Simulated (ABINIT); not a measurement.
CrB2:

```
Cr B
1.0
     2.97000    0.00000    0.00000
    -1.48500    2.57210    0.00000
     0.00000    0.00000    3.07000
Cr B
1 2
Direct
  0.00000 0.00000 0.00000
  0.66667 0.33333 0.50000
  0.33333 0.66667 0.50000
```

Base run:

```yaml
Program: ABINIT 10.8.3 (patched build)
Functional: PBEsol
Potentials_or_basis: JTH PAW PBE v2.0
Cutoff: 626 eV
k_mesh: 8 × 8 × 7
Occupations: fermi-dirac, width 0.05 eV
Spin: collinear spin, ferromagnetic start
Starting_moments: "[3.0, 0.0, 0.0] μB"
```

Its results: band gap on the k mesh none (metal or under the smearing width); pressure -11.6 GPa; net moment 1.06 μB per cell; site moments Cr +1.03; B -0.01 μB.

Q: The run is repeated on the same cell with these changes: k mesh from 8 × 8 × 7 to 6 × 6 × 5. What comes out?

A: Band gap on the k mesh none (metal or under the smearing width); pressure -10.4 GPa; net moment 1.29 μB per cell; site moments Cr +1.24; B -0.01 μB.

Caveats: some runs use coarse meshes; the PAW data sets were made with another functional, which shifts forces and pressure a little; a cell with one magnetic atom can't hold antiferromagnetic order, which such compounds often take; the atomic spheres overlap.

Of two timed runs behind this (PBEsol single point; inputs of 3 atoms), the shorter took 55 s of wall time and the longer 93 s, on one thread of Arm Neoverse V1. Launch command: `abinit run.abi > log 2>&1`. The hosts were shared with other jobs.
